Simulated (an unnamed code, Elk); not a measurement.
# Core levels of ZnNi

```
CELL_PARAMETERS angstrom
2.69658 0.00000 0.00000
0.00000 2.69658 0.00000
0.00000 0.00000 3.18195
ATOMIC_POSITIONS crystal
Zn 0.50000 0.50000 0.50000
Ni 0.00000 0.00000 0.00000
```

Atoms are numbered in the order listed.

Structure from Materials Project entry mp-429 (possibly hypothetical), not relaxed further.

Spin polarisation is left out, and whether a magnetic state lies lower isn't shown here.

Level of theory: DFT, PBE, all-electron APW+lo, Dirac cores, scalar-relativistic bands (Elk 11.2.3 with local patches).

The runs use a Γ-centred 12×12×10 k mesh, Fermi–Dirac smearing of 0.0816 eV, R·Kmax = 8 on the mean sphere radius, lmax = 10, no spin polarisation; the unnamed code's LAPW agrees with Elk's plain run of this crystal in finding no gap (where the two part, Elk's levels and gaps are left out).

Levels are Kohn–Sham eigenvalues in eV below the Fermi level. Cores are solved by the Dirac equation on point nuclei, without Breit or QED terms; the bands are scalar-relativistic. These are initial-state values: measured binding energies are usually larger (except deep s levels of the heaviest atoms), while splittings and shifts carry over better.

Ni2 (sphere radius 2.16 bohr, 26.80 e inside): 1s 8202.4, 2s 973.37, 2p1/2 848.00, 2p3/2 830.51, 3s 102.95

**Question.** List the core levels of Zn1.

**Answer.** 1s 9520.2, 2s 1154.87, 2p1/2 1016.64, 2p3/2 992.76, 3s 126.04.

**Question.** What are the spin–orbit splittings of the core shells of Zn1?

**Answer.** 2p 23.9 eV.

Shifts from these values (positive: deeper below the Fermi level) under changes of the run:

| change | Zn1 1s (eV) | Zn1 3s (eV) | Ni2 1s (eV) | Ni2 3s (eV) |
| --- | --- | --- | --- | --- |
| volume scaled by 0.96 | +0.06 | +0.09 | +0.05 | +0.08 |
| volume scaled by 0.98 | +0.03 | +0.04 | +0.02 | +0.04 |
| functional LDA | -18.72 | -0.85 | -17.33 | -0.82 |

Wall time of the runs with 2 atoms in the input: unnamed code, 20 s. They ran on one thread of Arm Neoverse N1 or Arm Neoverse V1 (where recorded). Some hosts were shared with other jobs. The unnamed code was a development build.
